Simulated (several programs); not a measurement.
Many methods on one cell: HgO (P3_221)

HgO (P3_221) from a database structure, relaxed with r2SCAN+rVV10 in the unnamed code, was computed with several methods. Space group P3_221 (No. 154), trigonal; a = 3.567 Å, c = 8.743 Å in the conventional setting, 16.06 Å³ an atom. Around Hg lie 2 O at 2.04 Å; around O lie 2 Hg at 2.04 Å. No spin polarisation and no zero-point or thermal motion.

```cif
data_structure
_symmetry_space_group_name_H-M 'P3_221'
_symmetry_Int_Tables_number 154
_cell_length_a 3.5670
_cell_length_b 3.5670
_cell_length_c 8.7430
_cell_angle_alpha 90.000
_cell_angle_beta 90.000
_cell_angle_gamma 120.000
_cell_volume 96.34
loop_
_atom_site_label
_atom_site_type_symbol
_atom_site_symmetry_multiplicity
_atom_site_Wyckoff_symbol
_atom_site_fract_x
_atom_site_fract_y
_atom_site_fract_z
_atom_site_occupancy
Hg1 Hg 3 a 0.75841 0.75841 0.00000 1
O1 O 3 b 0.46209 0.46209 0.50000 1
```

Gaps and times are for a single point on this cell; volume and bulk modulus come from each method's own relaxation or energy curve at fixed shape, which is too stiff where a cell has free coordinates or axes. Times are rough, from shared hosts (Arm Neoverse V2), and each method has its own mesh and cell size. A dagger marks a closed or tiny gap in a crystal that DFT finds insulating: a failure of the method or a wrong SCF state. A double dagger marks a value from a curve with shape and coordinates held. PM6 (MOPAC), PM7 (MOPAC), GFN1-xTB (tblite), GFN2-xTB (tblite) treat a cluster of cells at its zone centre, which samples few k points: where these miss a band edge, the gap comes out too large for that reason alone. Gaps from k meshes are read at a limited set of points (mesh, symmetry points, PBE's band edges), so each method's own least gap may be somewhat smaller. xTB and the PM methods were fitted mostly to molecules, and can miss a solid's gap by electronvolts. Minimal bases can be far off for gaps. Times of the plane-wave rungs are withheld (a dash), since they come from other jobs, hosts and meshes; the meshes of hybrids and Hartree-Fock don't converge their gaps to the digits shown. Curves at held shape can't give the bulk modulus of a layered or molecular crystal, so none is listed. GLLB-SC's gap includes the derivative discontinuity. d marks a direct gap, i an indirect one (no mark: not told apart), a dash a value that wasn't computed or didn't pass its checks.

```json
{"method": "PBE-D3(BJ)", "kind": "semilocal", "gap (eV)": "–", "own volume (Å³/atom)": "17.12", "bulk modulus (GPa)": "–", "atoms computed": "6", "processor time": "–"}
{"method": "r2SCAN+rVV10", "kind": "semilocal", "gap (eV)": "–", "own volume (Å³/atom)": "16.06", "bulk modulus (GPa)": "–", "atoms computed": "6", "processor time": "–"}
{"method": "PBE-D4", "kind": "semilocal", "gap (eV)": "–", "own volume (Å³/atom)": "17.10", "bulk modulus (GPa)": "–", "atoms computed": "6", "processor time": "–"}
{"method": "GFN1-xTB (tblite)", "kind": "tight binding", "gap (eV)": "0.05†", "own volume (Å³/atom)": "–", "bulk modulus (GPa)": "–", "atoms computed": "cluster", "processor time": "–"}
{"method": "PM6 (MOPAC)", "kind": "semi-empirical", "gap (eV)": "8.12", "own volume (Å³/atom)": "–", "bulk modulus (GPa)": "–", "atoms computed": "cluster", "processor time": "–"}
{"method": "PM7 (MOPAC)", "kind": "semi-empirical", "gap (eV)": "5.61", "own volume (Å³/atom)": "16.43‡", "bulk modulus (GPa)": "–", "atoms computed": "cluster", "processor time": "–"}
{"method": "GFN2-xTB (tblite)", "kind": "tight binding", "gap (eV)": "0.27†", "own volume (Å³/atom)": "15.04‡", "bulk modulus (GPa)": "–", "atoms computed": "cluster", "processor time": "–"}
{"method": "light PBE (260 eV, its own mesh)", "kind": "light plane-wave", "gap (eV)": "1.26 i", "own volume (Å³/atom)": "–", "bulk modulus (GPa)": "–", "atoms computed": "6", "processor time": "3.3 s"}
{"method": "PBE/SZV (CP2K)", "kind": "small basis", "gap (eV)": "1.17 i", "own volume (Å³/atom)": "–", "bulk modulus (GPa)": "–", "atoms computed": "6", "processor time": "–"}
{"method": "PBE", "kind": "semilocal", "gap (eV)": "1.33 i", "own volume (Å³/atom)": "–", "bulk modulus (GPa)": "–", "atoms computed": "6", "processor time": "–"}
{"method": "LDA", "kind": "semilocal", "gap (eV)": "1.27 i", "own volume (Å³/atom)": "–", "bulk modulus (GPa)": "–", "atoms computed": "6", "processor time": "–"}
{"method": "PBE/DZVP (CP2K)", "kind": "small basis", "gap (eV)": "1.28 i", "own volume (Å³/atom)": "17.39‡", "bulk modulus (GPa)": "–", "atoms computed": "6", "processor time": "–"}
{"method": "r2SCAN", "kind": "semilocal", "gap (eV)": "1.59 i", "own volume (Å³/atom)": "–", "bulk modulus (GPa)": "–", "atoms computed": "6", "processor time": "–"}
{"method": "GLLB-SC (GPAW)", "kind": "model potential", "gap (eV)": "2.32", "own volume (Å³/atom)": "–", "bulk modulus (GPa)": "–", "atoms computed": "6", "processor time": "–"}
{"method": "LC-ωPBE", "kind": "hybrid", "gap (eV)": "7.45 i", "own volume (Å³/atom)": "–", "bulk modulus (GPa)": "–", "atoms computed": "6", "processor time": "–"}
{"method": "PBE+SOC", "kind": "semilocal", "gap (eV)": "1.30 i", "own volume (Å³/atom)": "–", "bulk modulus (GPa)": "–", "atoms computed": "6", "processor time": "–"}
{"method": "HSE06", "kind": "hybrid", "gap (eV)": "2.43 i", "own volume (Å³/atom)": "–", "bulk modulus (GPa)": "–", "atoms computed": "6", "processor time": "–"}
{"method": "PBE0", "kind": "hybrid", "gap (eV)": "3.13 i", "own volume (Å³/atom)": "–", "bulk modulus (GPa)": "–", "atoms computed": "6", "processor time": "–"}
{"method": "DDH-PBE0", "kind": "hybrid", "gap (eV)": "2.47 i", "own volume (Å³/atom)": "–", "bulk modulus (GPa)": "–", "atoms computed": "6", "processor time": "–"}
```

Against HSE06 (2.43 eV) and with closed or daggered gaps left aside, the nearest gap at the points sampled is that of DDH-PBE0 (+0.04 eV) and the farthest that of PM6 (MOPAC) (+5.69 eV). HSE06 is only a yardstick of convenience, and nearness to it can be luck.

Only the rows marked +SOC include spin-orbit coupling.
